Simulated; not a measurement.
**Al2Mo3C: properties at the relaxed cell**

The task here is to estimate one member of a computed series from the others.

Program: an electronic-structure code. Level of theory: DFT PBE, scalar-relativistic, plane waves, PAW. These are calculated values, not measurements.

1 further run of the same task is left out (set aside as unsound or not needed).

**Starting point**

The structure is cubic, space group P4_132 (No. 213). Conventional cell: a = 6.878 Å, b = 6.878 Å, c = 6.878 Å, α = 90.00°, β = 90.00°, γ = 90.00°. Around Al (site symmetry 3) lie 3 Al at 2.56 Å and 9 Mo at 2.84 to 2.92 Å. Mo (site symmetry 2) is surrounded by 2 C at 2.16 Å. C (site symmetry 32) has 6 Mo at 2.16 Å as nearest neighbours.

As a file:

```
Al Mo C
1.0
     6.87759    0.00000    0.00000
     0.00000    6.87759    0.00000
     0.00000    0.00000    6.87759
Al Mo C
8 12 4
Direct
  0.56676 0.43324 0.93324
  0.68324 0.68324 0.68324
  0.93324 0.56676 0.43324
  0.43324 0.93324 0.56676
  0.18324 0.81676 0.31676
  0.81676 0.31676 0.18324
  0.31676 0.18324 0.81676
  0.06676 0.06676 0.06676
  0.62500 0.29793 0.54793
  0.70207 0.04793 0.87500
  0.54793 0.62500 0.29793
  0.95207 0.37500 0.79793
  0.29793 0.54793 0.62500
  0.45207 0.12500 0.20207
  0.04793 0.87500 0.70207
  0.79793 0.95207 0.37500
  0.20207 0.45207 0.12500
  0.87500 0.70207 0.04793
  0.37500 0.79793 0.95207
  0.12500 0.20207 0.45207
  0.87500 0.12500 0.62500
  0.12500 0.62500 0.87500
  0.62500 0.87500 0.12500
  0.37500 0.37500 0.37500
```

It goes back to an entry of the Materials Project.

It is the result of an earlier relaxation at this level (volume 13.55 Å³/atom; gap on the mesh: none (metal)).

The first run:

Input file input.yaml:

```yaml
crystal:
  lattice:
    - [6.8775876551, 0.0, 0.0]
    - [0.0, 6.8775876551, 0.0]
    - [0.0, 0.0, 6.8775876551]
  atoms:
    - { symbol: Al, position: [0.566755712, 0.433244288, 0.933244288] }
    - { symbol: Al, position: [0.683244288, 0.683244288, 0.683244288] }
    - { symbol: Al, position: [0.933244288, 0.566755712, 0.433244288] }
    - { symbol: Al, position: [0.433244288, 0.933244288, 0.566755712] }
    - { symbol: Al, position: [0.183244288, 0.816755712, 0.316755712] }
    - { symbol: Al, position: [0.816755712, 0.316755712, 0.183244288] }
    - { symbol: Al, position: [0.316755712, 0.183244288, 0.816755712] }
    - { symbol: Al, position: [0.066755712, 0.066755712, 0.066755712] }
    - { symbol: Mo, position: [0.625, 0.2979255007, 0.5479255007] }
    - { symbol: Mo, position: [0.7020744993, 0.0479255007, 0.875] }
    - { symbol: Mo, position: [0.5479255007, 0.625, 0.2979255007] }
    - { symbol: Mo, position: [0.9520744993, 0.375, 0.7979255007] }
    - { symbol: Mo, position: [0.2979255007, 0.5479255007, 0.625] }
    - { symbol: Mo, position: [0.4520744993, 0.125, 0.2020744993] }
    - { symbol: Mo, position: [0.0479255007, 0.875, 0.7020744993] }
    - { symbol: Mo, position: [0.7979255007, 0.9520744993, 0.375] }
    - { symbol: Mo, position: [0.2020744993, 0.4520744993, 0.125] }
    - { symbol: Mo, position: [0.875, 0.7020744993, 0.0479255007] }
    - { symbol: Mo, position: [0.375, 0.7979255007, 0.9520744993] }
    - { symbol: Mo, position: [0.125, 0.2020744993, 0.4520744993] }
    - { symbol: C, position: [0.875, 0.125, 0.625] }
    - { symbol: C, position: [0.125, 0.625, 0.875] }
    - { symbol: C, position: [0.625, 0.875, 0.125] }
    - { symbol: C, position: [0.375, 0.375, 0.375] }
basis:
  ecutwfc: 420
kpoints:
  mp_grid: { grid: [6, 6, 6] }
hamiltonian:
  xc: pbesol
scf:
  occupations: { method: gaussian, width: 0.1 }
output:
  forces: true
  stress: true
  eigenvalues: true
relax:
  adjacent_minimum: "off"
  f_tol: 0.005
  max_steps: 50
  cell: { stress_tol: 0.05 }
```

Launch:

```
dft run input.yaml --threads 8 --pin off --max-ram 22528MiB --backend cpu --events-out ev --progress --plain --runs-dir out
```

Among the steps run: Relaxing with PBEsol; Relaxing with PBE+D3(BJ); Relaxing with LDA; The cell under r2SCAN.

One table of the session follows, with a row left open; its other results are not shown here.

It belongs to the step «One structure, several functionals». 

| functional | a (Å) | b (Å) | c (Å) | volume (Å³/atom) |
| --- | --- | --- | --- | --- |
| PBE | 6.878 | 6.878 | 6.878 | 13.55 |
| PBEsol | 6.821 | 6.821 | 6.821 | 13.23 |
| PBE+D3(BJ) | ? | ? | ? | ? |
| LDA | 6.780 | 6.780 | 6.780 | 12.99 |
| r2SCAN | 6.853 | 6.853 | 6.853 | 13.41 |

**Question.** Estimate the row for PBE+D3(BJ).

The run gave: a (Å): 6.814; b (Å): 6.814; c (Å): 6.814; volume (Å³/atom): 13.18. In the column «a (Å)» it lies between LDA (6.780) and PBEsol (6.821).

Wall times with 24 atoms in the input, where recorded: PBEsol cell relaxation, 20 s; PBE+D3(BJ) cell relaxation, 22 s; LDA cell relaxation, 29 s; r2SCAN cell relaxation, 34 s; PBE cell relaxation, 82 s. They ran on 8 threads of AMD EPYC 7R13 (Zen 3) or AMD EPYC 9B45 (Zen 5). The times give a sense of scale, and aren't a controlled comparison. The hosts were shared, and the program was a development build.
